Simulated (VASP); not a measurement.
# Settings for Na₂S: effective masses

Na₂S, Fm-3m (no. 225), 3 atoms in the cell. PBE, effective masses by finite differences; PAW potentials S, Na_pv (PBE set). VASP 6.6.1.

Wanted: masses at the band edges within 5 %; gap between the edges within 0.01 eV.

POSCAR:
```
Na2S
1.0
    0.0000000000      3.2735000000      3.2735000000
    3.2735000000      0.0000000000      3.2735000000
    3.2735000000      3.2735000000      0.0000000000
S Na
1 2
Direct
    0.0000000000      0.0000000000      0.0000000000
    0.7500000000      0.7500000000      0.7500000000
    0.2500000000      0.2500000000      0.2500000000
```

The series start from Step in k (1/Å): 0.02; Cutoff ENCUT (eV): 500; k mesh: 6 × 6 × 6; SCF threshold EDIFF (eV): 1e-8; PREC: Accurate. Each series keeps the choices made before it, and each single choice may use up half of a tolerance. Times cover all steps of a run.

## Step in k (1/Å)

| Step in k (1/Å) | Masses at the band edges, largest deviation | Gap between the edges (eV) | Time (s) |
|---|---|---|---|
| 0.1 | 5.9 % | 2.476 | 29 |
| 0.06 | 2.1 % | 2.476 | 28 |
| 0.035 | 0.73 % | 2.476 | 28 |
| 0.02 | 0.62 % | 2.476 | 28 |
| 0.01 | 0.46 % | 2.476 | 29 |
| 0.005 (reference) | 0 % | 2.476 | 29 |

Chosen: 0.06, the loosest value from which every tighter one stays within half of the tolerance.

## Cutoff ENCUT (eV)

| Cutoff ENCUT (eV) | Masses at the band edges, largest deviation | Gap between the edges (eV) | Time (s) |
|---|---|---|---|
| 250 | 2.4 % | 2.467 | 9.5 |
| 300 | 0.1 % | 2.474 | 18 |
| 350 | 0.11 % | 2.474 | 20 |
| 400 | 0.092 % | 2.475 | 25 |
| 500 | 0.034 % | 2.476 | 28 |
| 600 | 0.19 % | 2.476 | 47 |
| 750 (reference) | 0 % | 2.477 | 68 |

Chosen: 300.

## k mesh

| k mesh | Masses at the band edges, largest deviation | Gap between the edges (eV) | Time (s) |
|---|---|---|---|
| 3 × 3 × 3 | 0.82 % | 2.460 | 15 |
| 4 × 4 × 4 | 0.14 % | 2.472 | 15 |
| 5 × 5 × 5 | 0.046 % | 2.474 | 17 |
| 6 × 6 × 6 | 0.034 % | 2.474 | 18 |
| 8 × 8 × 8 | 0 % | 2.474 | 17 |
| 10 × 10 × 10 (reference) | 0 % | 2.474 | 18 |

Chosen: 4 × 4 × 4.

## SCF threshold EDIFF (eV)

| SCF threshold EDIFF (eV) | Masses at the band edges, largest deviation | Gap between the edges (eV) | Time (s) |
|---|---|---|---|
| 0.0001 | 0 % | 2.472 | 12 |
| 1e-5 | 0.023 % | 2.472 | 13 |
| 1e-6 | 0 % | 2.472 | 14 |
| 1e-7 | 0 % | 2.472 | 14 |
| 1e-8 (reference) | 0 % | 2.472 | 15 |

Chosen: 0.0001.

## PREC

| PREC | Masses at the band edges, largest deviation | Gap between the edges (eV) | Time (s) |
|---|---|---|---|
| Accurate | 0 % | 2.472 | 12 |
| Normal | 0.59 % | 2.471 | 7.1 |
| Single | 1.1 % | 2.471 | 11 |

Chosen: Normal, the fastest of those that stay within half of the tolerance.

## All choices together

| Input | Masses at the band edges, largest deviation | Gap between the edges (eV) |
|---|---|---|
| program defaults, k points 0.5 per Å apart (naive) | 36 % | 2.469 |
| chosen settings | 2 % | 2.471 |
| reference settings throughout | 0 % | 2.477 |

The tolerance is met.

## The input

INCAR.step1:
```
ALGO = Normal
EDIFF = 1E-4
ENCUT = 300
GGA = PE
ISMEAR = 0
KPAR = 4
LASPH = True
LCHARG = False
LREAL = False
LWAVE = True
NBANDS = 17
NELM = 120
PREC = Normal
SIGMA = 0.02
```

INCAR.step2, as INCAR.step1 but for:
```
+ ISTART = 1
+ LORBIT = 10
```

INCAR.step3, as INCAR.step2 but for:
```
- LWAVE = True
+ LWAVE = False
```

KPOINTS:
```
Automatic mesh
0
Gamma
  4 4 4
  0 0 0
```

KPOINTS_OPT.step1:
```
path GXWKGLUWLK,UX
16
line-mode
reciprocal
 0.0000000000  0.0000000000  0.0000000000  G
 0.5000000000  0.0000000000  0.5000000000  X

 0.5000000000  0.0000000000  0.5000000000  X
 0.5000000000  0.2500000000  0.7500000000  W

 0.5000000000  0.2500000000  0.7500000000  W
 0.3750000000  0.3750000000  0.7500000000  K

 0.3750000000  0.3750000000  0.7500000000  K
 0.0000000000  0.0000000000  0.0000000000  G

 0.0000000000  0.0000000000  0.0000000000  G
[... 6 lines left out ...]
 0.5000000000  0.2500000000  0.7500000000  W

 0.5000000000  0.2500000000  0.7500000000  W
 0.5000000000  0.5000000000  0.5000000000  L

 0.5000000000  0.5000000000  0.5000000000  L
 0.3750000000  0.3750000000  0.7500000000  K

 0.6250000000  0.2500000000  0.6250000000  U
 0.5000000000  0.0000000000  0.5000000000  X
```

KPOINTS_OPT.step2:
```
band edges and their surroundings
46
Reciprocal
  0.0000000000   0.0000000000   0.0000000000 1
 -0.0000000000   0.0156298112   0.0156298112 1
  0.0000000000  -0.0156298112  -0.0156298112 1
  0.0156298112   0.0000000000   0.0156298112 1
 -0.0156298112   0.0000000000  -0.0156298112 1
  0.0156298112   0.0156298112   0.0000000000 1
 -0.0156298112  -0.0156298112   0.0000000000 1
  0.0156298112   0.0156298112   0.0312596224 1
 -0.0156298112   0.0156298112  -0.0000000000 1
[... 30 lines left out ...]
 -0.0000000000  -0.0156298112   0.0156298112 1
  0.0000000000   0.0156298112  -0.0156298112 1
 -0.0312596224  -0.0156298112  -0.0156298112 1
  0.0110519455   0.0110519455   0.0221038910 1
 -0.0110519455  -0.0110519455  -0.0221038910 1
  0.0180477514   0.0180477514   0.0180477514 1
 -0.0180477514  -0.0180477514  -0.0180477514 1
```

KPOINTS_OPT.step3:
```
band edges and their surroundings
46
Reciprocal
  0.0000000000   0.0000000000   0.0000000000 1
 -0.0000000000   0.0312596224   0.0312596224 1
  0.0000000000  -0.0312596224  -0.0312596224 1
  0.0312596224   0.0000000000   0.0312596224 1
 -0.0312596224   0.0000000000  -0.0312596224 1
  0.0312596224   0.0312596224   0.0000000000 1
 -0.0312596224  -0.0312596224   0.0000000000 1
  0.0312596224   0.0312596224   0.0625192447 1
 -0.0312596224   0.0312596224  -0.0000000000 1
[... 30 lines left out ...]
 -0.0000000000  -0.0312596224   0.0312596224 1
  0.0000000000   0.0312596224  -0.0312596224 1
 -0.0625192447  -0.0312596224  -0.0312596224 1
  0.0221038910   0.0221038910   0.0442077819 1
 -0.0221038910  -0.0221038910  -0.0442077819 1
  0.0360955028   0.0360955028   0.0360955028 1
 -0.0360955028  -0.0360955028  -0.0360955028 1
```

Commands (each step's output is kept before the next begins):
```
cat potpaw_PBE.64/S/POTCAR potpaw_PBE.64/Na_pv/POTCAR > POTCAR
cp INCAR.step1 INCAR
cp KPOINTS_OPT.step1 KPOINTS_OPT
mpirun -np 4 vasp_std > vasp.out
cp INCAR.step2 INCAR
cp KPOINTS_OPT.step2 KPOINTS_OPT
mpirun -np 4 vasp_std > vasp.out
cp INCAR.step3 INCAR
cp KPOINTS_OPT.step3 KPOINTS_OPT
mpirun -np 4 vasp_std > vasp.out
```

Limits: very small steps in k measure the noise of the levels more than their curvature; spin-orbit coupling is left out, which splits the bands that meet at the valence top and changes their masses.

The chosen input took VASP 6.6.1 7.1 s on 4 cores (Intel Xeon 6975P-C (Granite Rapids)), a shared host.

## An input that fails: step far under the noise of the levels

It runs to its end, but against the unchanged starting input it is off by 33 % in the masses at the band edges, 0.000 eV in the gap between the edges.

Step in k (1/Å): 0.02 becomes 0.0005.

Changes against the starting input:
```
(step 3)
- EDIFF = 1e-08
+ EDIFF = 0.0001
```
